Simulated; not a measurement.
# In2O3 (R-3c), random displacements

Method: DFT LDA, scalar-relativistic, plane waves, PAW. The runs took a 420 eV cutoff, a Γ-centred 6×6×6 mesh and Gaussian smearing (0.05 eV). No spin polarisation. Energies are free energies at this smearing, counted from the undisturbed cell; pressure is positive in compression.

Zero of the scan (relaxed at this level; this form isn't the usual structure):

```yaml
crystal:
  lattice:
    - [2.73089, 1.57668, 4.79072]
    - [-2.73089, 1.57668, 4.79072]
    - [0.00000, -3.15336, 4.79072]
  atoms:
    - { symbol: In, position: [0.35768, 0.35768, 0.35768] }
    - { symbol: In, position: [0.14232, 0.14232, 0.14232] }
    - { symbol: In, position: [0.64232, 0.64232, 0.64232] }
    - { symbol: In, position: [0.85768, 0.85768, 0.85768] }
    - { symbol: O, position: [0.54553, 0.95447, 0.25000] }
    - { symbol: O, position: [0.25000, 0.54553, 0.95447] }
    - { symbol: O, position: [0.95447, 0.25000, 0.54553] }
    - { symbol: O, position: [0.45447, 0.04553, 0.75000] }
    - { symbol: O, position: [0.75000, 0.45447, 0.04553] }
    - { symbol: O, position: [0.04553, 0.75000, 0.45447] }
```

The atoms are displaced (Å, in the unstrained cell):

```csv
atom,ux,uy,uz
In1,0.049,-0.055,-0.065
In2,0.097,-0.024,-0.072
In3,-0.041,0.003,-0.021
In4,-0.020,0.036,-0.008
O5,-0.004,-0.121,0.010
O6,-0.053,0.044,0.076
O7,-0.009,0.138,0.023
O8,-0.003,-0.012,-0.004
O9,-0.037,0.029,-0.042
O10,0.020,-0.039,0.103
```

Strain (Voigt, engineering shear): (0.0204, -0.0166, -0.0048, -0.0081, 0.0002, 0.0137).

(1) What are the energy change, the stress and the forces?

Results:

(1) ΔE = 73.5 meV/atom; stress (xx, yy, zz, yz, xz, xy; compression positive) (-2.61, 8.54, 3.04, -0.30, 0.97, -1.94) GPa; gap on the mesh 1.11 eV.
| atom | Fx (eV/Å) | Fy | Fz |
| --- | --- | --- | --- |
| In1 | -0.97 | 1.25 | 1.00 |
| In2 | -1.85 | 0.91 | 0.62 |
| In3 | 1.91 | -0.55 | 0.71 |
| In4 | 0.26 | -0.71 | 0.60 |
| O5 | -0.19 | 2.25 | -1.07 |
| O6 | -0.19 | -0.87 | -0.81 |
| O7 | -0.52 | -1.47 | -0.76 |
| O8 | 0.23 | 0.14 | 0.54 |
| O9 | 0.76 | -0.48 | 0.34 |
| O10 | 0.56 | -0.45 | -1.17 |

Cost: 1 run of about 3 core-minutes, on Intel Xeon Processor @ 2.50GHz (Skylake/Cascade Lake) (shared hosts).